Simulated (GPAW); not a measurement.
The system is PbS (Galena).

```
Pb S
1.0
     0.00000    2.96575    2.96575
     2.96575    0.00000    2.96575
     2.96575    2.96575    0.00000
Pb S
1 1
Direct
  0.00000 0.00000 0.00000
  0.50000 0.50000 0.50000
```

```yaml
Program: GPAW 26.7.0
Task: relaxation of cell and atoms
Functional: revPBE
Potentials_or_basis: the program's PAW data sets (release 1.2.1) made for this functional
Cutoff: 600 eV
Basis: pw
k_mesh: 8 × 8 × 8
Occupations: fermi-dirac, width 0.05 eV
Spin: no spin polarisation
```

At the start: pressure 3.4 GPa; volume 26.09 Å³/atom.

Problem. How do energy, volume and symmetry change on relaxing?

Solution. Over 4 steps the energy falls by 17.0 meV/atom and the volume is 27.73 Å³/atom (+6.3 %); space group Fm-3m (No. 225, to 0.05 Å).

The path:
```
step  energy change (eV)  largest force (eV/Å)  pressure (GPa)  volume (Å³)
   1              0.0000                0.0000            3.41        52.17
   2             -0.0120                0.0000            2.68        52.80
   3             -0.0338                0.0000            0.16        55.29
   4             -0.0339                0.0000            0.01        55.45
```

Final structure:
```
Pb S
1.0
     0.00000    3.02665    3.02665
     3.02665    0.00000    3.02665
     3.02665    3.02665    0.00000
Pb S
1 1
Direct
  0.00000 0.00000 0.00000
  0.50000 0.50000 0.50000
```

Caveat: the real-space grid changes only in steps as the cell moves.

Cost: the revPBE cell relaxation behind this (2 atoms in its input) took 68 s of wall time on one thread of Arm Neoverse V1. The host was shared with other jobs.
